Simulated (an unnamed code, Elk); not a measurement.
# Deep levels in TbSe

```xyz
2
Lattice="0.0000 2.8705 2.8705 2.8705 0.0000 2.8705 2.8705 2.8705 0.0000" Properties=species:S:1:pos:R:3 pbc="T T T"
Tb    0.0000    0.0000    0.0000
Se    2.8705    2.8705    2.8705
```

Atom numbers follow the list: Tb1, Se2.

The cell is COD entry 9008739, as deposited and not checked against the literature; nothing was relaxed.

Semilocal functionals without a Hubbard term describe localised f shells poorly; where the shell is localised, the real material differs.

Runs of this kind can end on a higher state of the open shell or of the magnetic order, so this needn't be the ground state of the method.

All numbers below come from DFT, PBE, all-electron APW+lo, Dirac cores, scalar-relativistic bands (Elk 11.2.3 with local patches).

Settings: a Γ-centred 10×10×10 k mesh, Fermi–Dirac smearing of 0.0544 eV, R·Kmax = 8 on the mean sphere radius, lmax = 10, spin-polarised from start moments Tb1 up, ending with a cell moment of 5.54 μB; the unnamed code's LAPW agrees with Elk's plain run of this crystal in finding no gap and within 0.2 μB a magnetic atom in the moment (where the two part, Elk's levels and gaps are left out).

Levels are Kohn–Sham eigenvalues in eV below the Fermi level. Cores are solved by the Dirac equation on point nuclei, without Breit or QED terms; the bands are scalar-relativistic. These are initial-state values: measured binding energies are usually larger (except deep s levels of the heaviest atoms), while splittings and shifts carry over better.

Tb1 (sphere radius 2.69 bohr, 63.00 e inside): 1s 51805.7, 2s 8583.0, 2p1/2 8155.6, 2p3/2 7409.0, 3s 1903.86, 3p1/2 1718.21, 3p3/2 1564.08, 3d3/2 1244.58, 3d5/2 1210.96, 4s 376.85, 4p1/2 304.10, 4p3/2 269.71, 4d3/2 149.95, 4d5/2 143.72
Se2 (sphere radius 2.31 bohr, 32.39 e inside): 1s 12496.5, 2s 1601.94, 2p1/2 1436.59, 2p3/2 1394.83, 3s 208.91, 3p1/2 152.38, 3p3/2 146.51

Problem. What are the spin–orbit splittings of the core shells of Se2?

Solution. 2p 41.8 eV, 3p 5.9 eV.

Wall time with 2 atoms in the input: unnamed code, 1.7 min on one thread of Intel Xeon 6975P-C (Granite Rapids). Time covers all that its run computed. The hosts were shared with other jobs. The unnamed code was a development build.
